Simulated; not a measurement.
**What DFT gives for YGe2Rh2**

```
Y Ge Rh
1.0
     0.00000    4.06875    0.00000
     4.06875    0.00000    0.00000
     2.03437    2.03437   -5.06089
Y Ge Rh
1 2 2
Direct
  0.00000 0.00000 0.00000
  0.37800 0.37800 0.24400
  0.62200 0.62200 0.75600
  0.75000 0.25000 0.50000
  0.25000 0.75000 0.50000
```

The numbers come from plane-wave PAW DFT: PBE, no spin polarisation, 420 eV, 9×9×9 Γ-centred k points, fermi-dirac occupations (width 0.1 eV). Nothing was relaxed.

**Question.** Which element gives electrons and which takes them?

**Answer.** Bader charges in e: Y +1.66, Ge -0.13, Rh -0.70. In the mean Y gives up most and Rh takes most.

**Question.** What is the formation energy?

**Answer.** -0.86 eV an atom against the elements' usual phases (free molecules for gases, crystals otherwise, with no correction for O₂ or N₂), so it is bound against them; other compounds may still compete. Relaxing would lower it.

**Question.** Is there a gap?

**Answer.** It is a metal, with about 2.3 states/eV a cell as the mean within 0.25 eV of the Fermi level, mostly Rh d (42 %), Y d (28 %) and Ge p (21 %).

**Question.** Describe some of the short contacts.

**Answer.** Ge–Rh at 2.41 Å: least valence density 0.52 e/Å³ and ELF 0.37 there. Ge–Ge at 2.47 Å: least valence density 0.44 e/Å³ and ELF 0.62 there. Y–Ge at 3.13 Å: least valence density 0.15 e/Å³ and ELF 0.14 there. These are pseudo-fields; inside the PAW spheres they differ from the all-electron ones.

Origin: a database entry at a rescaled volume.

Run time: the run behind this (5 atoms in its input) needed 60 s on one thread (processor not recorded). The program was a development build.
